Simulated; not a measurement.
Cr3GaN:

```
Ga Cr N
1.0
     3.82920    0.00000    0.00000
     0.00000    3.82920    0.00000
     0.00000    0.00000    3.82920
Ga Cr N
1 3 1
Direct
  0.00000 0.00000 0.00000
  0.50000 0.50000 0.00000
  0.00000 0.50000 0.50000
  0.50000 0.00000 0.50000
  0.50000 0.50000 0.50000
```

The cell comes from a database or a generator and needn't be the stable form of this composition.

```yaml
Program: an electronic-structure code
Task: single point
Functional: PBEsol
Potentials_or_basis: built-in PAW
Cutoff: "420 eV (not typed: the program's choice for these potentials)"
k_mesh: 7 × 7 × 7
Occupations: fermi-dirac, width 0.05 eV
Spin: collinear spin, ferromagnetic start
Starting_moments: "[0.0, 3.0, 3.0, 3.0, 0.0] μB"
```

On this cell: pressure -8.1 GPa; largest force zero by symmetry; net moment 0.42 μB per cell; site moments Ga -0.00; Cr +0.54, -0.74; N -0.01 μB; band gap on the k mesh none (metal or under the smearing width).

The same run follows on a disturbed copy (atoms moved at random, drawn with an rms of 0.05 Å):

```
Ga Cr N
1.0
     3.82920    0.00000    0.00000
     0.00000    3.82920    0.00000
     0.00000    0.00000    3.82920
Ga Cr N
1 3 1
Direct
  0.99173 0.99589 0.99245
  0.50352 0.49636 0.00275
  0.00803 0.50286 0.49127
  0.49466 0.98810 0.49134
  0.49065 0.50150 0.50429
```

Task: What changes?

Result: The energy (extrapolated to zero smearing) moves by +13.7 meV/atom; pressure -7.9 GPa; largest force 1.317 eV/Å; net moment -0.28 μB per cell; site moments Ga +0.00; Cr +0.65, -0.43, -0.42; N +0.01 μB; band gap on the k mesh none (metal or under the smearing width).

Forces on the atoms (eV/Å):
```
Ga   0.175  0.082  0.046
Cr  -0.064 -0.063 -0.036
Cr  -1.160 -0.131  0.051
Cr   0.022  0.929  0.054
N    1.026 -0.817 -0.115
```

Stress tensor (GPa, compression positive):
```
-7.38  0.04  0.13
 0.04 -7.73 -0.10
 0.13 -0.10 -8.47
```

Caveats: the PAW data sets come from PBE, with cores solved anew for the run's functional, which leaves a small shift of forces and pressure; the starting moments weren't kept.

Timing: one of the runs behind this, the PBEsol single point (5 atoms in its input), took 95 s of wall time on one thread of Intel Xeon at 2.3 GHz, with a peak memory of 0.88 GiB. Command: `dft run input.yaml --threads 1 --pin off --max-ram 3584MiB --backend cpu --events-out ev --progress --plain --runs-dir out`. The host was shared with other jobs. The program was a development build.
